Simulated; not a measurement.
Crystal: NbRu.

```
CELL_PARAMETERS angstrom
3.18400 0.00000 0.00000
0.00000 3.18400 0.00000
0.00000 0.00000 3.18400
ATOMIC_POSITIONS crystal
Ru 0.50000 0.50000 0.50000
Nb 0.00000 0.00000 0.00000
```

```yaml
Program: an electronic-structure code
Task: relaxation of cell and atoms
Functional: r2SCAN
Dispersion: D3(BJ)
Potentials_or_basis: built-in PAW
Cutoff: "500 eV (not typed: the program's choice for these potentials)"
k_mesh: 8 × 8 × 8
Occupations: methfessel-paxton, width 0.15 eV
Spin: no spin polarisation
```

At the start: volume 16.14 Å³/atom.

Question: Where does the relaxation end?

Answer: It ends after 4 steps and the volume is 15.57 Å³/atom (-3.5 %); space group Pm-3m (No. 221, to 0.05 Å).

Step by step:
| step | energy change (eV) | largest force (eV/Å) | volume (Å³) |
| --- | --- | --- | --- |
| 1 | 0.0000 | 0.0000 | 32.28 |
| 2 | -0.0310 | 0.0000 | 31.27 |
| 3 | -0.0315 | 0.0000 | 31.14 |
| 4 | -0.0308 | 0.0000 | 31.14 |

Final structure:
```
CELL_PARAMETERS angstrom
3.14623 0.00000 0.00000
0.00000 3.14623 0.00000
0.00000 0.00000 3.14623
ATOMIC_POSITIONS crystal
Ru 0.50000 0.50000 0.50000
Nb 0.00000 0.00000 0.00000
```

Caveat: the plane-wave basis is chosen anew once the cell has moved, so the energies of steps on either side of that aren't comparable; the PAW data sets come from PBE, with cores solved anew for the run's functional, which leaves a small shift of forces and pressure; the dispersion damping was fitted for another functional or another form of the correction.

The r2SCAN+D3(BJ) cell relaxation behind this (2 atoms in its input) took 7.9 s (wall time) on 2 threads of Arm Neoverse V1, with a peak memory of 0.38 GiB. Command: `dft run input.yaml --threads 2 --pin off --max-ram 5120MiB --backend cpu --events-out ev --progress --plain --runs-dir out`. The host was shared, and the program was a development build.
